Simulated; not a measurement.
# SiO2 (P3_221): a series of runs, part 2 of 2

The steps go on from the part before.

### 3 Relaxation of cell and atoms, r2SCAN

Contents of input.yaml:

```yaml
crystal:
  lattice:
    - [4.9165578074, 0.0, 0.0]
    - [-2.4582789037, 4.2578639604, 0.0]
    - [0.0, 0.0, 5.4316252501]
  atoms:
    - { symbol: Si, position: [0.46879823, 0.0, 0.6666666667] }
    - { symbol: Si, position: [0.53120177, 0.53120177, 0.0] }
    - { symbol: Si, position: [0.0, 0.46879823, 0.3333333333] }
    - { symbol: O, position: [0.73143979, 0.14453836, 0.4521804] }
    - { symbol: O, position: [0.85546164, 0.58690143, 0.1188470667] }
    - { symbol: O, position: [0.41309857, 0.26856021, 0.7855137333] }
    - { symbol: O, position: [0.26856021, 0.41309857, 0.2144862667] }
    - { symbol: O, position: [0.58690143, 0.85546164, 0.8811529333] }
    - { symbol: O, position: [0.14453836, 0.73143979, 0.5478196] }
hamiltonian:
  xc: r2scan
  pseudopotentials: { kind: paw }
kpoints:
  mp_grid: { grid: [6, 6, 5] }
scf:
  occupations: { method: fermi_dirac, width: 0.05 }
output:
  forces: true
  stress: true
  eigenvalues: true
relax:
  f_tol: 0.01
  max_steps: 40
  cell: { stress_tol: 0.05 }
```

Potentials or basis: built-in PAW.

Started as:

```bash
$ dft run input.yaml --threads 4 --pin off --max-ram 11264MiB --backend cpu --events-out ev --progress --plain --runs-dir out
```

Standard output:

```text
Warning: RAYON_NUM_THREADS=4 ignored (pool sized by the plan → 4); use --threads N
Engine: dft, aarch64-unknown-linux-gnu
Pseudopotentials: kind: paw
Pseudopotential: Si, paw, valence charge 4, recommended cutoff 500 eV (meta_gga), Si.paw
Pseudopotential: O, paw, valence charge 6, recommended cutoff 500 eV (meta_gga), O.paw
Functional definition: r2SCAN
  parameter k0 = 0.174
  parameter k1 = 0.065
  parameter a1 = 4.9479
  exchange = r2scan_x(k0 = k0, k1 = k1, a1 = a1)
  correlation = r2scan_c
Crystal: 9 atoms, lattice volume = 113.706 Å³
Basis set: ecut = 500 eV, 2869 PW (Γ), exchange–correlation on 144×144×160 points (64 copies of the dense FFT grid, shifted against one another)
Bands: 33, of which v1, the nominal top of the filled ones, is band 24 counted from 1 (23 counted from 0)
Symmetry: 6 space group operations
Space group: P3221 (ITA 154), of the structure as read, at distance tolerance 4.8e-5 Å
k-points: 27 of 180 (time reversal used)
Non-local potential: Si, projectors of the file, l = 0: 2, l = 1: 2, l = 2: 2
Non-local potential: O, projectors of the file, l = 0: 2, l = 1: 2, l = 2: 1
PAW form: soft (Blöchl's): semilocal exchange-correlation on the pseudo side does not see the compensation charge
PAW frozen core: Si, regenerated for the run's functional (the file was generated under x = pbe(κ = 0.804, μ = 0.2195149727645171), c = pbe(β = 0.06672455060314922))
PAW frozen core: O, regenerated for the run's functional (the file was generated under x = pbe(κ = 0.804, μ = 0.2195149727645171), c = pbe(β = 0.06672455060314922))
PAW one-centre angular grid: Si, 302 points (default); XC on 160 Gauss nodes
PAW one-centre angular grid: O, 302 points (default); XC on 160 Gauss nodes
[... 58 lines left out ...]
  E_xc         = -600.429936
  E_vxc        = -794.679653  (∫ρ·V_xc dr)
  E_paw        = -2525.597244  (= ΣΔE_a)
  E_vpaw       = -238.542441  (= ΣTr[D̂ρ^β])
  E_aug_tail   = 0.006426  (compensation charges beyond the density's cutoff)
  E_vtau       = 49.899649  (kinetic-family band-sum trace: ∫τ·v_τ [+ j·A + Jᵃ·Aᵃ] dr)
  E_ewald      = -1889.793781
  E_core_change = -0.420944  (= ΣΔE_core)
  E_smearing   = -0.000000  (= −TS)
  E_closure    = -0.000000  (closes the sum)
  Σ components = -5340.290121   (vs F -5340.290121, Δ=0.00e0)
--- Forces (eV/Å), atoms counted from 1 ---
  atom   1  Si     0.00262799     0.00000000    -0.00000000
  atom   2  Si    -0.00131400    -0.00227591     0.00000000
  atom   3  Si    -0.00131400     0.00227591    -0.00000000
  atom   4  O     -0.00172704    -0.00088597    -0.00472183
  atom   5  O      0.00163079    -0.00105267    -0.00472183
  atom   6  O      0.00009625     0.00193864    -0.00472183
  atom   7  O      0.00163079     0.00105267     0.00472183
  atom   8  O     -0.00172704     0.00088597     0.00472183
  atom   9  O      0.00009625    -0.00193864     0.00472183
  max |Σ_I F_I| component: 3.95e-17 eV/Å
--- Stress (GPa, compression-positive) ---
       -0.006049       0.000000       0.000000
        0.000000      -0.006049      -0.000000
       -0.000000      -0.000000       0.027190
  P = ⅓ Tr σ = 0.0050 GPa (0.050 kbar)
--- Band table (eV; the first three rows and the last of 27) ---
  k-point 0: bands = ["-18.3379", "-16.8353", "-16.8353", "-16.2128", "-16.1881", "-16.1881", "-6.2608", "-6.2608", "-3.4371", "-3.4093", "-3.2338", "-3.2338", "-0.9370", "-0.9370", "-0.7109", "-0.4404", "0.5382", "0.5382", "0.5645", "1.0082", "1.0082", "1.3238", "1.7214", "1.7214", "8.6225", "12.1137", "12.1137", "12.6257", "12.6257", "13.9552", "14.5962", "15.2300", "15.6327"]
  k-point 1: bands = ["-18.2600", "-17.2686", "-16.4699", "-16.2124", "-16.1998", "-16.1752", "-6.9225", "-5.4390", "-3.5959", "-3.4799", "-3.4461", "-2.9244", "-1.0212", "-0.7471", "-0.6543", "-0.3107", "0.3540", "0.4577", "0.5371", "0.6311", "0.9912", "1.4253", "1.7588", "1.9065", "9.0229", "12.0365", "12.0632", "12.1461", "13.0107", "13.9242", "14.1811", "15.2501", "15.3266"]
  k-point 2: bands = ["-18.0352", "-17.6897", "-16.2573", "-16.2109", "-16.2073", "-16.1664", "-7.2926", "-4.6221", "-3.9765", "-3.6011", "-3.5734", "-2.6808", "-0.8644", "-0.6456", "-0.6005", "-0.1019", "0.1083", "0.1698", "0.3079", "0.5117", "0.8324", "1.6732", "1.8989", "1.9142", "10.0252", "11.2130", "11.8252", "12.3366", "13.0783", "13.4523", "14.4001", "14.7923", "14.8296"]
  k-point 26: bands = ["-17.7532", "-17.2425", "-17.0314", "-16.2948", "-16.2538", "-16.2268", "-5.9565", "-5.4669", "-4.5765", "-3.2514", "-3.0036", "-2.9820", "-1.2596", "-0.8236", "-0.7945", "0.0264", "0.0608", "0.0786", "0.9453", "0.9511", "1.1181", "1.3487", "1.3946", "1.5891", "11.9106", "12.2892", "12.5963", "12.9900", "12.9914", "13.0007", "13.9083", "14.0362", "14.5577"]
--- Relaxed structure (3 steps of the walk, 3 accepted, 1 SCFs on fresh bases) ---
  F+E_penalty+E_count = -5340.29012076 eV   max|allowed force component| = 4.722e-3 eV/Å   (the final SCF, on the basis selected at the relaxed cell)
  cell:  # Å, volume = 113.7438 Å³
    - [4.923674412097821, 2.6060303072254236e-34, -4.033451940402463e-19]
    - [-2.4618372060489104, 4.264027120840123, 2.0167259702012314e-19]
    - [-4.456003623416577e-19, 5.758085462930384e-34, 5.417742680221888]
  atoms:
    - { symbol: Si, position: [0.46926145540470865, -1.4146401713931926e-21, 0.6666666666666666] }
    - { symbol: Si, position: [0.5307385445952912, 0.5307385445952912, -6.645657971024444e-21] }
    - { symbol: Si, position: [3.016719662635052e-20, 0.46926145540470865, 0.3333333333333333] }
    - { symbol: O, position: [0.7316374016836054, 0.14483511755910095, 0.45177286220356916] }
    - { symbol: O, position: [0.855164882440899, 0.5868022841245043, 0.11843952887023584] }
    - { symbol: O, position: [0.4131977158754956, 0.26836259831639464, 0.7851061955369025] }
    - { symbol: O, position: [0.2683625983163946, 0.4131977158754955, 0.21489380446309742] }
    - { symbol: O, position: [0.5868022841245044, 0.855164882440899, 0.881560471129764] }
    - { symbol: O, position: [0.14483511755910095, 0.7316374016836054, 0.5482271377964307] }
```

Run time: 28 s. Hardware: 4 threads of Arm Neoverse V1, shared host; peak memory 0.6 GiB.

What came out:

| Item | Value |
| --- | --- |
| Free energy | -5340.2901 eV |
| Relaxed volume | 12.64 Å³/atom |
| Relaxed cell | a = 4.924 Å, b = 4.924 Å, c = 5.418 Å, α = 90.00°, β = 90.00°, γ = 120.00° |
| Space group after relaxing (to 0.05 Å) | P3_221 (No. 154) |
| Energy gained by relaxing | 0.1 meV/atom |
| Ionic steps | 4 |
| Pressure after relaxing | 0.0 GPa |
| Largest force after relaxing | 0.005 eV/Å |
| Band gap on the k mesh | 6.59 eV, indirect (least direct gap 6.90 eV) |

Forces in eV/Å, atoms in the order of the input:
```
Si   0.003  0.000  0.000
Si  -0.001 -0.002  0.000
Si  -0.001  0.002  0.000
O   -0.002 -0.001 -0.005
O    0.002 -0.001 -0.005
O    0.000  0.002 -0.005
O    0.002  0.001  0.005
O   -0.002  0.001  0.005
O    0.000 -0.002  0.005
```

The path:
| step | energy change (eV) | largest force (eV/Å) | volume (Å³) |
| --- | --- | --- | --- |
| 1 | 0.0000 | 0.0340 | 113.71 |
| 2 | -0.0002 | 0.0286 | 113.73 |
| 3 | -0.0005 | 0.0051 | 113.74 |
| 4 | -0.0005 | 0.0051 | 113.74 |

Final structure:
```
CELL_PARAMETERS angstrom
4.92367 0.00000 0.00000
-2.46184 4.26403 0.00000
0.00000 0.00000 5.41774
ATOMIC_POSITIONS crystal
Si 0.46926 0.00000 0.66667
Si 0.53074 0.53074 0.00000
Si 0.00000 0.46926 0.33333
O 0.73164 0.14484 0.45177
O 0.85516 0.58680 0.11844
O 0.41320 0.26836 0.78511
O 0.26836 0.41320 0.21489
O 0.58680 0.85516 0.88156
O 0.14484 0.73164 0.54823
```

Caveat: odd divisions of the mesh miss points on the zone boundary, where band edges often lie, so the gap on the mesh can be too wide; the plane-wave basis is chosen anew once the cell has moved, so the energies of steps on either side of that aren't comparable; the PAW data sets come from PBE, with cores solved anew for the run's functional, which leaves a small shift of forces and pressure. r2SCAN opens gaps a little over a GGA but as a rule still falls short of measured ones.

### 4 Single point, PBE

Edit input.yaml of step 3 so:

```diff
@@ -16,3 +16,3 @@
 hamiltonian:
-  xc: r2scan
+  xc: pbe
   pseudopotentials: { kind: paw }
@@ -22,2 +22,4 @@
   occupations: { method: fermi_dirac, width: 0.05 }
+basis:
+  ecutwfc: "300 eV"
 output:
@@ -26,5 +28 @@
   eigenvalues: true
-relax:
-  f_tol: 0.01
-  max_steps: 40
-  cell: { stress_tol: 0.05 }
```

Started as:

```bash
$ dft run input.yaml --threads 4 --pin off --max-ram 11264MiB --backend cpu --events-out ev --progress --plain --runs-dir out
```

It took 1.8 s on 4 threads of Arm Neoverse V1, shared host; peak memory 0.34 GiB.

The run converged. Its results:

```yaml
Free_energy: -5319.4271 eV
Pressure: 5.3 GPa
Largest_force: 0.290 eV/Å
Band_gap_on_the_k_mesh: 5.88 eV, indirect (least direct gap 6.19 eV)
```

Forces on the atoms (eV/Å):
```
Si   0.055  0.000  0.000
Si  -0.028 -0.048  0.000
Si  -0.028  0.048  0.000
O    0.122 -0.212 -0.157
O    0.123  0.211 -0.157
O   -0.244  0.000 -0.157
O    0.123 -0.211  0.157
O    0.122  0.212  0.157
O   -0.244  0.000  0.157
```

Stress tensor (GPa, compression positive):
```
5.39 0.00 0.00
0.00 5.39 0.00
0.00 0.00 5.15
```

Levels at points of the mesh, in eV from the valence-band top:
| k point | band 22 | band 23 | band 24 | band 25 | band 26 | band 27 |
| --- | --- | --- | --- | --- | --- | --- |
| (0.00, 0.00, 0.00) | -0.66 | -0.30 | -0.30 | 5.88 | 9.28 | 9.28 |
| (0.00, -0.50, 0.00) | -0.78 | -0.27 | -0.04 | 8.17 | 8.90 | 9.64 |

Caveat: odd divisions of the mesh miss points on the zone boundary, where band edges often lie, so the gap on the mesh can be too wide; the pressure holds a Pulay correction of +22.9 GPa for the finite cutoff; the cutoff lies under the one recommended for these potentials.

### 5 Single point, PBE

Edit input.yaml of step 4 so:

```diff
@@ -19,7 +19,5 @@
 kpoints:
-  mp_grid: { grid: [6, 6, 5] }
+  mp_grid: { grid: [4, 4, 3] }
 scf:
   occupations: { method: fermi_dirac, width: 0.05 }
-basis:
-  ecutwfc: "300 eV"
 output:
```

Started as:

```bash
$ dft run input.yaml --threads 4 --pin off --max-ram 11264MiB --backend cpu --events-out ev --progress --plain --runs-dir out
```

Wall time 1.1 s (4 threads of Arm Neoverse V1, shared host); peak memory 0.35 GiB.

Results (log left out):

```
Free energy            : -5322.1518 eV
Pressure               : 5.6 GPa
Largest force          : 0.284 eV/Å
Band gap on the k mesh : 5.97 eV, indirect (least direct gap 6.25 eV)
```

Forces in eV/Å, atoms in the order of the input:
```
Si   0.051  0.000  0.000
Si  -0.025 -0.044  0.000
Si  -0.025  0.044  0.000
O    0.134 -0.205 -0.144
O    0.111  0.218 -0.144
O   -0.244 -0.013 -0.144
O    0.111 -0.218  0.144
O    0.134  0.205  0.144
O   -0.244  0.013  0.144
```

Stress tensor (GPa, compression positive):
```
5.62 0.00 0.00
0.00 5.62 0.00
0.00 0.00 5.43
```

Levels at points of the mesh, in eV from the valence-band top:
```tsv
k point	band 20	band 21	band 22	band 23	band 24	band 25	band 26	band 27	band 28	band 29
(0.00, 0.00, 0.00)	-0.98	-0.98	-0.65	-0.28	-0.28	5.97	9.32	9.32	9.76	9.76
(0.00, -0.50, 0.00)	-1.07	-0.99	-0.74	-0.25	-0.01	8.23	8.98	9.68	9.73	10.56
```

Caveat: odd divisions of the mesh miss points on the zone boundary, where band edges often lie, so the gap on the mesh can be too wide; the pressure holds a Pulay correction of +0.6 GPa for the finite cutoff.

### 6 Summary

| task | level | cell | k mesh | cutoff (eV) | gap on the mesh (eV) | pressure (GPa) | relaxed volume (Å³/atom) | largest force (eV/Å) |
| --- | --- | --- | --- | --- | --- | --- | --- | --- |
| relaxation of cell and atoms | LDA | relaxed | 6 × 6 × 5 | 420 | 5.82 | 0.0 | 12.24 | - |
| relaxation of cell and atoms | r2SCAN | relaxed | 6 × 6 × 5 | 500 | 6.59 | 0.0 | 12.64 | 0.01 |
| single point | PBE | as given | 6 × 6 × 5 | 300 | 5.88 | 5.3 | - | 0.29 |
| single point | PBE | as given | 4 × 4 × 3 | 420 | 5.97 | 5.6 | - | 0.28 |

Alike in all rows: potentials or basis built-in PAW; no spin polarisation; smearing fermi-dirac 0.05 eV.

Caveats: odd divisions of the mesh miss points on the zone boundary, where band edges often lie, so the gap on the mesh can be too wide; the plane-wave basis is chosen anew once the cell has moved, so the energies of steps on either side of that aren't comparable (some runs); the PAW data sets come from PBE, with cores solved anew for the run's functional, which leaves a small shift of forces and pressure (some runs); the pressure holds a Pulay correction of +22.9 GPa for the finite cutoff (some runs); the cutoff lies under the one recommended for these potentials (some runs).

Absolute energies hang on the potentials; compare differences alone.
